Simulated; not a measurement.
Runs of the program on Bi2Se3 (Paraguanajuatite). Symmetry: R-3m, No. 166, trigonal system. The conventional cell has a = 4.143 Å, b = 4.143 Å, c = 28.636 Å, α = 90.00°, β = 90.00°, γ = 120.00°. Bi (site symmetry 3m) has 6 Se at 2.85 to 3.07 Å as nearest neighbours. Se (site symmetry 3m) has 3 Bi at 2.85 Å as nearest neighbours. Around Se (site symmetry -3m) lie 6 Bi at 3.07 Å.

```tsv
task	level	potentials or basis	cutoff (eV)	smearing	basis error allowed	gap on the mesh (eV)	pressure (GPa)	V0 of scaled cells (Å³/atom)	B0 (GPa)	largest force (eV/Å)
band structure	revPBE	all-electron LAPW, scalar-relativistic	207	fermi-dirac 0.05 eV	0.002 eV/atom	0.27	3.8	-	-	0.16
equation of state	LDA	all-electron LAPW, scalar-relativistic	-	fermi-dirac 0.05 eV	0.002 eV/atom	-	-	27.59	68	-
single point	PBE	all-electron LAPW, inner shells corrected to Dirac's equation	207	fermi-dirac 0.05 eV	0.002 eV/atom	0.22	2.6	-	-	0.16
band structure	LDA	all-electron LAPW, scalar-relativistic	208	fermi-dirac 0.05 eV	0.002 eV/atom	0.10	-1.8	-	-	0.12
single point	PBE	all-electron LAPW, scalar-relativistic	226	fermi-dirac 0.05 eV	0.001 eV/atom	0.22	2.6	-	-	0.16
equation of state	PBEsol	all-electron LAPW, scalar-relativistic	-	fermi-dirac 0.05 eV	0.002 eV/atom	-	-	(b)	(a)	-
single point	PBE	all-electron LAPW, point nuclei	207	fermi-dirac 0.05 eV	0.002 eV/atom	0.22	2.6	-	-	0.16
band structure	r2SCAN	all-electron LAPW, scalar-relativistic	207	fermi-dirac 0.05 eV	0.002 eV/atom	0.49	1.4	-	-	0.08
dielectric tensor	PBE	all-electron PAW datasets made for the crystal	270	fixed	-	0.22	-	-	-	-
phonons	PBE	all-electron LAPW, scalar-relativistic	225	fermi-dirac 0.05 eV	0.002 eV/atom	0.22	-	-	-	0.16
single point	PBE	all-electron LAPW, non-relativistic	207	fermi-dirac 0.05 eV	0.002 eV/atom	0.23	4.9	-	-	0.58
band structure	PBE	all-electron LAPW, scalar-relativistic	207	fermi-dirac 0.05 eV	0.002 eV/atom	0.22	2.6	-	-	0.16
```

Alike in all rows: no spin polarisation; cell as given; k mesh 8 × 8 × 8.

Task: Estimate the missing entries.

Result: (a) 64; (b) 28.24.

Caveats: spin-orbit coupling is left out, which as a rule narrows the gap of such compounds by several tenths of an eV (some runs); the cell was scaled at fixed shape and fractional positions, which overstates the stiffness of a crystal with free parameters, most of all of layers and chains (some runs); spin-orbit coupling is left out, which moves the levels of the heavy elements (some runs); relativity is left out, which matters for the heavier elements (some runs).

A k mesh can miss the band edges, and the runs leave out spin-orbit coupling on Bi, Se.

Not every run made on this cell is shown here.

Cost: 12 timed runs behind this took 31 s to 9.7 min of wall time each (median 56 s), on 4 threads of various AMD EPYC, Arm Neoverse and Intel Xeon processors. Of these: revPBE band structure (5 atoms), 31 s; PBE single point (4 runs, 5 atoms), 34 to 61 s each; r2SCAN band structure (5 atoms), 50 s; LDA band structure (5 atoms), 67 s; LDA equation of state (5 atoms), 9.3 min; PBE phonon run, 9.7 min. Launch command of the longest: `dft run input.yaml --threads 4 --pin off --max-ram 12288MiB --backend cpu --events-out ev --progress --plain --runs-dir out`. Each time covers all that its run computed. The hosts were shared, so the times are rough. The program was a development build.
